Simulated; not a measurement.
# RuP (Pnma): equation of state

One table from this session's results is given with a row withheld; the runs are named, their logs left out.

Program: an electronic-structure code. Level of theory: DFT PBE, scalar-relativistic, plane waves, PAW. These are calculated values, not measurements.

These runs use a low cutoff (300 eV) and a coarse mesh on purpose, to show what cheap settings give: their numbers aren't properties of the material.

## The system as given

The structure is orthorhombic, space group Pnma (No. 62). The conventional cell has a = 5.547 Å, b = 3.190 Å, c = 6.164 Å, α = 90.00°, β = 90.00°, γ = 90.00°. P (site symmetry m) is surrounded by 6 Ru at 2.36 to 2.52 Å. Ru (site symmetry m) has 6 P at 2.36 to 2.52 Å as nearest neighbours.

As a file:

```
P Ru
1.0
     5.54735    0.00000    0.00000
     0.00000    3.18973    0.00000
     0.00000    0.00000    6.16395
P Ru
4 4
Direct
  0.69006 0.25000 0.06558
  0.30994 0.75000 0.93443
  0.19006 0.25000 0.43442
  0.80994 0.75000 0.56557
  0.49359 0.25000 0.70607
  0.50641 0.75000 0.29393
  0.99359 0.25000 0.79393
  0.00641 0.75000 0.20607
```

This cell comes from an earlier session at PBE: 13.634 Å³/atom at 0.01 GPa, on a 4×6×4 mesh.

Volume factors to run: 0.980, 1.020, 0.960, 1.040.

The first run:

Input file input.yaml:

```yaml
crystal:
  lattice:
    - [5.5101215259, 0.0, 0.0]
    - [0.0, 3.1683217561, 0.0]
    - [0.0, 0.0, 6.1225784883]
  atoms:
    - { symbol: P, position: [0.6900571145, 0.25, 0.0655758154] }
    - { symbol: P, position: [0.3099426053, 0.75, 0.9344252936] }
    - { symbol: P, position: [0.1900571145, 0.25, 0.4344241846] }
    - { symbol: P, position: [0.8099426053, 0.75, 0.5655747064] }
    - { symbol: Ru, position: [0.4935900634, 0.25, 0.7060713681], spin: 0.22 }
    - { symbol: Ru, position: [0.5064102169, 0.75, 0.2939286653], spin: -0.22 }
    - { symbol: Ru, position: [0.9935900634, 0.25, 0.7939286319], spin: 0.22 }
    - { symbol: Ru, position: [0.0064102169, 0.75, 0.2060713347], spin: -0.22 }
basis:
  ecutwfc: 300
  ecutrho_ratio: 4
kpoints:
  mp_grid: { grid: [4, 6, 4] }
hamiltonian:
  xc: pbe
scf:
  occupations: { method: gaussian, width: 0.05 }
output:
  forces: true
  stress: true
  eigenvalues: true
  populations: true
magnetization:
  spin_polarized: true
relax:
  f_tol: 0.01
  max_steps: 40
  cell: { stress_tol: 0.1, fix: [volume] }
```

On the command line:

```sh
> dft run input.yaml --threads 2 --pin off --max-ram 5120MiB --backend cpu --events-out ev --progress --plain --runs-dir out
```

Among the steps run: Scaling the volume by 0.980; Scaling the volume by 1.020; Scaling the volume by 0.960; At 1.040 of the relaxed volume.

One of the session's tables, all rows but one given; the rest of the session is left out.

It belongs to the step «Energy and pressure against volume». 

```
volume (Å³/atom)  energy (meV/atom)  pressure (GPa)  moment of atom 5 (μB)
          13.088              12.75            8.49                   0.10
          13.361                  ?               ?                      ?
          13.634               0.00            0.01                   0.20
          13.906               2.32           -3.75                   0.20
          14.179              11.37           -7.02                   0.20
```

Estimate the missing values for volume (Å³/atom) = 13.361.

Worked estimate for «energy (meV/atom)». A straight line through the neighbours (13.088, 12.75) and (13.634, 0.00) gives 12.75 + (0.00 − 12.75) × (13.361 − 13.088) / (13.634 − 13.088) = 6.37; a parabola fitted to 3 rows on both sides gives 3.47.

The run gave: energy (meV/atom): 3.23; pressure (GPa): 4.09; moment of atom 5 (μB): 0.17. In «energy (meV/atom)» the line misses by +3.14 and the parabola by +0.24.

To keep in mind: Warnings in the runs' records: cutoff below recommended, stability check not made.

Time and hardware: 5 of the runs behind this (inputs of 8 atoms) took 7.2 to 11 min of wall time each (median 11 min), on 2 threads of Intel Xeon at 2.5 GHz (Skylake/Cascade Lake). The hosts were shared with other jobs. The program was a development build.
